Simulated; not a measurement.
## NbPd3: pressure against volume, fitted

```yaml
crystal:
  lattice:
    - [-1.93500, 1.93500, 3.98000]
    - [1.93500, -1.93500, 3.98000]
    - [1.93500, 1.93500, -3.98000]
  atoms:
    - { symbol: Nb, position: [0.00000, 0.00000, 0.00000] }
    - { symbol: Pd, position: [0.75000, 0.25000, 0.50000] }
    - { symbol: Pd, position: [0.25000, 0.75000, 0.50000] }
    - { symbol: Pd, position: [0.50000, 0.50000, 0.00000] }
```

Atom numbers follow the list: Nb1, Pd2, Pd3, Pd4.

Conventional cell: a = 3.870 Å, b = 3.870 Å, c = 7.960 Å, α = 90.00°, β = 90.00°, γ = 90.00°. Nb (atom 1) has 12 Pd at 2.74 to 2.78 Å as nearest neighbours. Around Pd (atom 2) lie 8 Pd at 2.74 to 2.78 Å and 4 Nb at 2.78 Å. Around Pd (atom 4) lie 4 Nb at 2.74 Å and 8 Pd at 2.78 Å.

The cell comes from COD entry 1522416, which wasn't checked; take it as a given geometry.

Spin polarisation is left out, and whether a magnetic state lies lower isn't shown here.

Level of theory: DFT, LDA, all-electron LAPW, scalar-relativistic.

Settings: a Γ-centred 15×15×15 k mesh, Fermi–Dirac smearing of 0.03 eV, basis error target 0.5 meV/atom, no spin polarisation.

The cell is scaled evenly. Fractional coordinates are held (clamped ions).

| V (Å³/atom) | P (GPa) |
| --- | --- |
| 14.008 | 11.81 |
| 14.604 | 0.36 |
| 14.753 | -2.09 |
| 14.902 | -4.41 |
| 15.051 | -6.58 |
| 15.200 | -8.63 |
| 15.498 | -12.36 |
| 15.796 | -15.66 |

Task: Fit a third-order Birch–Murnaghan curve to the pressures.

Result: P = (3B0/2)(y^(7/2) − y^(5/2))[1 + (3/4)(B0′ − 4)(y − 1)] with y = (V0/V)^(2/3) fits within 0.01 GPa for V0 = 14.625 Å³/atom, B0 = 246.1 GPa and B0′ = 4.96.

Task: Predict the pressure at the withheld volume, 14.306 Å³/atom.

Result: There y = 1.0148, so the fit gives 5.74 GPa; the run gave 5.74 GPa.

Timing: 9 timed runs behind this (inputs of 4 atoms) needed 7.4 to 11 min of wall time each (median 8.4 min), on one thread of AMD EPYC 7R43 (Zen 3) or Arm Neoverse V1. Launch command: `dft run input.yaml --threads 1 --pin off --max-ram 4096MiB --backend cpu --events-out ev --progress --plain --runs-dir out`. The hosts were shared with other jobs. The program was a development build.
